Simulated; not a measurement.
# SiC (Moissanite 3C) (F-43m): further runs

Runs on SiC (Moissanite 3C). Level: PBE. Tasks: single point.

Everything below comes from runs of the program. Logs are shortened: lines on timing, memory, paths and dates and some standing lists are left out, and cuts for length are marked.

**Measured values to compare with.**

“Insight into the structural, elastic and electronic properties of a new orthorhombic 6O-SiC polytype”, 2020, pmc:7200658 quotes, for a bulk crystal of SiC: band gap 2.4 eV (indirect).

The runs below are set against these values where they give the same quantity.

## (1) Starting point

The structure is cubic, space group F-43m (No. 216). The conventional cell has a = 4.358 Å, b = 4.358 Å, c = 4.358 Å, α = 90.00°, β = 90.00°, γ = 90.00°. Si (site symmetry -43m) has 4 C at 1.89 Å as nearest neighbours. C (site symmetry -43m) is surrounded by 4 Si at 1.89 Å.

## (2) Single point, PBE

input.yaml reads:

```yaml
crystal:
  lattice:
    - [0.0, 2.179, 2.179]
    - [2.179, 0.0, 2.179]
    - [2.179, 2.179, 0.0]
  atoms:
    - { symbol: Si, position: [0.0, 0.0, 0.0] }
    - { symbol: C, position: [0.75, 0.75, 0.75] }
hamiltonian:
  xc: pbe
  pseudopotentials: { kind: paw }
kpoints:
  mp_grid: { grid: [10, 10, 10] }
scf:
  occupations: { method: gaussian, width: 0.025 }
output:
  forces: true
  stress: true
  eigenvalues: true
```

Potentials or basis: built-in PAW.

Started as:

```sh
$ dft run input.yaml --threads 2 --pin off --max-ram 5632MiB --backend cpu --events-out ev --progress --plain --runs-dir out
```

Standard output:

```text
Warning: RAYON_NUM_THREADS=2 ignored (pool sized by the plan → 2); use --threads N
Engine: dft, x86_64-unknown-linux-gnu
Pseudopotentials: kind: paw
Pseudopotential: Si, paw, valence charge 4, recommended cutoff 420 eV (normal), Si.paw
Pseudopotential: C, paw, valence charge 4, recommended cutoff 420 eV (normal), C.paw
Functional definition: PBE
  parameter kappa = 0.804
  parameter beta = 0.06672455060314922
  exchange = pbe_x(kappa = kappa, mu = beta*pi^2/3)
  correlation = pbe_c(beta = beta)
Crystal: 2 atoms, lattice volume = 20.692 Å³
Basis set: ecut = 420 eV, 411 PW (Γ), exchange–correlation on 48×48×48 points (8 copies of the dense FFT grid, shifted against one another)
Bands: 8, of which v1, the nominal top of the filled ones, is band 4 counted from 1 (3 counted from 0)
Symmetry: 24 space group operations
Space group: F-43m (ITA 216), of the structure as read, at distance tolerance 2.7e-5 Å
k-points: 47 of 1000 (time reversal used)
Non-local potential: Si, projectors of the file, l = 0: 2, l = 1: 2, l = 2: 2
Non-local potential: C, projectors of the file, l = 0: 2, l = 1: 2, l = 2: 1
PAW form: soft (Blöchl's): semilocal exchange-correlation on the pseudo side does not see the compensation charge
PAW one-centre angular grid: Si, 110 points (default); XC on 64 Gauss nodes
PAW one-centre angular grid: C, 110 points (default); XC on 64 Gauss nodes
Initial density: superposition of atomic densities (neutral atoms: chi_scale 0, normalization atom), corrected by the library's trained network
Initial wavefunctions: pseudopotential atomic-orbital guess
Functional: x = pbe(κ = 0.804, μ = 0.2195149727645171), c = pbe(β = 0.06672455060314922)
SCF iter   1: F=—  HF=-887.156987 eV  |F-HF|=—  |Δ(HF+E_count)|=         —  Δρ=2.26e-3  dr2=1.09e-3  ethr=1.77e-3  ⟨swp⟩=5.9  Hψ=3083  notcnv=0
preconditioner: auto → none  [insulator: Δε(μ)=1.336 eV  Ē_g=14.040 eV  σ=0.025 eV  W_gap=1.00  n_scr=0 (ndim 8)  ℏωp=23.1 eV  f_vac=0.000  D(μ)=0.00/eV (n_scr^D=0)  ε∞_Penn≈3.7]
SCF iter   2: F=—  HF=-887.156950 eV  |F-HF|=—  |Δ(HF+E_count)|=   3.70e-5  Δρ=8.46e-4  dr2=9.33e-5  ethr=1.36e-5  ⟨swp⟩=2.4  Hψ=1021  notcnv=0
SCF iter   3: F=—  HF=-887.156961 eV  |F-HF|=—  |Δ(HF+E_count)|=   1.06e-5  Δρ=3.60e-4  dr2=6.56e-6  ethr=1.17e-6  ⟨swp⟩=2.6  Hψ=558  notcnv=0
SCF iter   4: F=—  HF=-887.156988 eV  |F-HF|=—  |Δ(HF+E_count)|=   2.66e-5  Δρ=4.19e-5  dr2=3.18e-7  ethr=8.20e-8  ⟨swp⟩=2.1  Hψ=550  notcnv=0
iter 5 did not close the SCF: its close was put off for the readings that it lacked (scf_convergence_deferred on its scf_iter line)
SCF iter   5: F=-887.156988 eV  HF=-887.156988 eV  |F-HF|=1.74e-9  |Δ(HF+E_count)|=   1.46e-7  Δρ=2.96e-6  dr2=8.09e-10  ethr=3.98e-9  ⟨swp⟩=2.2  Hψ=551  notcnv=0
SCF iter   6: F=-887.156988 eV  HF=-887.156988 eV  |F-HF|=3.46e-11  |Δ(HF+E_count)|=   2.11e-9  Δρ=3.37e-7  dr2=1.08e-11  ethr=1.01e-11  ⟨swp⟩=1.6  Hψ=1133  notcnv=0
SCF 1 converged in 6 iterations: F = -887.156988 eV  dr2 = 1.08e-11
SCF converged after 6 iterations
Free energy (F): -887.156988 eV
Harris-Foulkes:  -887.156988 eV  (|F-HF|=3.46e-11)
Internal energy: -887.156988 eV  (E = F + TS)
E sigma→0 (E₀):  -887.156988 eV
Fermi energy:    10.159343 eV
--- Per-component energies (eV) ---
  E_band       = 28.694761
  E_kinetic    = 135.723462
  E_local      = -104.408720  (includes V_loc(G=0)·N_el)
  E_nonlocal   = 51.849445
  E_hartree    = 32.057424
  E_xc         = -105.503257
  E_vxc        = -109.369885  (∫ρ·V_xc dr)
  E_paw        = -612.091573  (= ΣΔE_a)
  E_vpaw       = -9.214387  (= ΣTr[D̂ρ^β])
  E_aug_tail   = 0.000011  (compensation charges beyond the density's cutoff)
  E_ewald      = -284.783780
  E_smearing   = -0.000000  (= −TS)
  E_closure    = 0.000000  (closes the sum)
  Σ components = -887.156988   (vs F -887.156988, Δ=0.00e0)
--- Forces (eV/Å), atoms counted from 1 ---
  atom   1  Si    -0.00000000     0.00000000     0.00000000
  atom   2  C      0.00000000    -0.00000000    -0.00000000
  max |Σ_I F_I| component: 6.48e-17 eV/Å
--- Stress (GPa, compression-positive) ---
        3.270196       0.000000      -0.000000
       -0.000000       3.270196       0.000000
       -0.000000       0.000000       3.270196
  P = ⅓ Tr σ = 3.2702 GPa (32.702 kbar)
--- Band table (eV; the first three rows and the last of 47) ---
  k-point 0: bands = ["-5.9243", "9.4796", "9.4796", "9.4796", "15.6933", "16.7893", "16.7893", "16.7893"]
  k-point 1: bands = ["-5.7288", "8.4712", "9.3460", "9.3460", "15.9607", "17.0320", "17.0320", "17.0581"]
  k-point 2: bands = ["-5.1514", "6.3515", "9.0392", "9.0392", "15.6774", "17.3902", "17.3902", "18.2526"]
  k-point 46: bands = ["-0.6988", "2.3441", "4.6856", "4.9084", "14.1642", "17.5362", "19.5053", "20.6798"]
```

Wall time 0.95 s (2 threads of Intel Xeon at 2.70GHz, shared host); peak memory 0.3 GiB.

Results:

* Free energy: -887.1570 eV
* Pressure: 3.3 GPa
* Band gap on the k mesh: 1.36 eV, indirect (least direct gap 4.55 eV)

Levels at points of the mesh, in eV from the valence-band top:
```
             k point  band 1  band 2  band 3  band 4  band 5  band 6  band 7  band 8
  (0.00, 0.00, 0.00)  -15.40    0.00    0.00    0.00    6.21    7.31    7.31    7.31
 (0.00, 0.00, -0.50)  -11.84   -8.53   -1.05   -1.05    5.43    7.23    7.23   10.04
(0.00, -0.50, -0.50)  -10.38   -7.80   -3.19   -3.19    1.36    4.33   14.02   14.02
```

## (3) Single point, PBE

input.yaml, as its differences from that of step 2:

```diff
@@ -14,3 +14,3 @@
 scf:
-  occupations: { method: gaussian, width: 0.025 }
+  occupations: { method: gaussian, width: 0.026 }
 output:
@@ -19 +19,5 @@
   eigenvalues: true
+  write_density: true
+  write_potential: true
+  elf: true
+  volumetric_format: npy
```

Potentials or basis: built-in PAW.

Started as:

```sh
$ dft run input.yaml --threads 2 --pin off --max-ram 5632MiB --backend cpu --events-out ev --progress --plain --runs-dir out
```

Wall time 1.2 s (2 threads of Intel Xeon at 2.70GHz, shared host); peak memory 0.3 GiB.

Results (log left out):

```
Free energy            : -887.1570 eV
Pressure               : 3.3 GPa
Band gap on the k mesh : 1.36 eV, indirect (least direct gap 4.55 eV)
```

Levels at points of the mesh, in eV from the valence-band top:
```csv
k point,band 2,band 3,band 4,band 5,band 6,band 7
"(0.00, 0.00, 0.00)",0.00,0.00,0.00,6.21,7.31,7.31
"(0.00, 0.00, -0.50)",-8.53,-1.05,-1.05,5.43,7.23,7.23
"(0.00, -0.50, -0.50)",-7.80,-3.19,-3.19,1.36,4.33,14.02
```

## (4) Single point, PBE

input.yaml, as its differences from that of step 3:

```diff
@@ -14,3 +14,3 @@
 scf:
-  occupations: { method: gaussian, width: 0.026 }
+  occupations: { method: gaussian, width: 0.027 }
 output:
@@ -19,5 +19 @@
   eigenvalues: true
-  write_density: true
-  write_potential: true
-  elf: true
-  volumetric_format: npy
```

Started as:

```sh
$ dft run input.yaml --threads 2 --pin off --max-ram 5632MiB --backend cpu --events-out ev --progress --plain --runs-dir out
```

Run time: 0.95 s. Hardware: 2 threads of Intel Xeon at 2.70GHz, shared host; peak memory 0.3 GiB.

The run converged. Its results:

* Free energy: -887.1570 eV
* Pressure: 3.3 GPa
* Band gap on the k mesh: 1.36 eV, indirect (least direct gap 4.55 eV)

Levels at points of the mesh, in eV from the valence-band top:
| k point | band 1 | band 2 | band 3 | band 4 | band 5 | band 6 | band 7 | band 8 |
| --- | --- | --- | --- | --- | --- | --- | --- | --- |
| (0.00, 0.00, 0.00) | -15.40 | 0.00 | 0.00 | 0.00 | 6.21 | 7.31 | 7.31 | 7.31 |
| (0.00, 0.00, -0.50) | -11.84 | -8.53 | -1.05 | -1.05 | 5.43 | 7.23 | 7.23 | 10.04 |
| (0.00, -0.50, -0.50) | -10.38 | -7.80 | -3.19 | -3.19 | 1.36 | 4.33 | 14.02 | 14.02 |

## (5) Overview

| smearing | gap on the mesh (eV) | pressure (GPa) |
| --- | --- | --- |
| gaussian 0.025 eV | 1.36 | 3.3 |
| gaussian 0.026 eV | 1.36 | 3.3 |
| gaussian 0.027 eV | 1.36 | 3.3 |

Alike in all rows: task single point; level PBE; potentials or basis built-in PAW; no spin polarisation; cell as given; k mesh 10 × 10 × 10; cutoff (eV) 420.

On the cell as given the gap runs from 1.36 eV (PBE) to 1.36 eV (PBE).

Total energies depend on the potentials used, so only differences within one code and one set of settings carry meaning.

## (6) Comparison with measurements

Step 2. A measured gap of SiC is 2.4 eV (indirect; quoted in “Insight into the structural, elastic and electronic properties of a new orthorhombic 6O-SiC polytype”, 2020, pmc:7200658); the calculated 1.36 eV misses it by -1.04 eV. The value is that of PBE on a finite k mesh, which can miss the band edges, without temperature or zero-point motion. Semilocal functionals fall short of measured gaps as a rule.

Step 3. Against the measured gap of SiC, 2.4 eV (indirect; quoted in “Insight into the structural, elastic and electronic properties of a new orthorhombic 6O-SiC polytype”, 2020, pmc:7200658), the calculated 1.36 eV is off by -1.04 eV. The value is that of PBE on a finite k mesh, which can miss the band edges, without temperature or zero-point motion. Semilocal functionals fall short of measured gaps as a rule.

Step 4. Against the measured gap of SiC, 2.4 eV (indirect; quoted in “Insight into the structural, elastic and electronic properties of a new orthorhombic 6O-SiC polytype”, 2020, pmc:7200658), the calculated 1.36 eV is off by -1.04 eV. The value is that of PBE on a finite k mesh, which can miss the band edges, without temperature or zero-point motion. Semilocal functionals fall short of measured gaps as a rule.
